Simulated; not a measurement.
**P3Pb5ClO12 — 35Cl nuclear quadrupole resonance**

Cell: a COD entry whose atoms were relaxed with PBE, the cell held.

Space group P6_3/m (No. 176); a = 9.9764, c = 7.3511 Å, γ = 120.00°.

```csv
site,Wyckoff,site symmetry,x,y,z
P,6h,m..,0.4070,0.3755,0.2500
Pb7,4f,3..,0.3333,0.6667,0.0031
Pb11,6h,m..,0.2511,0.0038,0.2500
Cl,2b,-3..,0.0000,0.0000,0.0000
O19,6h,m..,0.3354,0.4821,0.2500
O25,6h,m..,0.5889,0.4745,0.2500
O31,12i,1,0.3588,0.2692,0.0791
```

One atom of each set is listed.

Computed with an electronic-structure code: DFT, PBE, plane waves and PAW, scalar-relativistic, 420 eV cutoff, Γ-centred 3×3×3 k-points, Fermi–Dirac smearing 0.02 eV.

35Cl: I = 3/2, Q = -81.12 mb (year-2017 value). Static lattice, zero field.

Q: Predict the zero-field 35Cl lines of each site.

A: For I = 3/2 there is one line, ν = (|C_Q|/2)(1 + η²/3)^½.

| site | atoms | V_zz (10²¹ V/m²) | C_Q (MHz) | η | line frequencies (MHz) |
| --- | --- | --- | --- | --- | --- |
| Cl | 2 | 2.60 | -5.10 | 0.00 | 2.55 |

Q: And for ³⁷Cl (I = 3/2, Q = -63.93 mb) on Cl?

A: C_Q scales with Q to -4.02 MHz, with lines at 2.01 MHz.

An axis of threefold or higher order runs through Cl, so V_zz lies along it and η is zero.

Without spin–orbit coupling the gradients at and beside Pb can be off by some per cent, at some sites by more.

The relaxation (8 steps) took 9.4 min of wall time (9.4 min of CPU time) and 1.5 GiB at its peak, on 1 thread of Arm Neoverse V1 (aarch64; 8 cores open to the job, memory cap 3.0 GiB, no GPU), a shared host with a load of 0.8 a core.
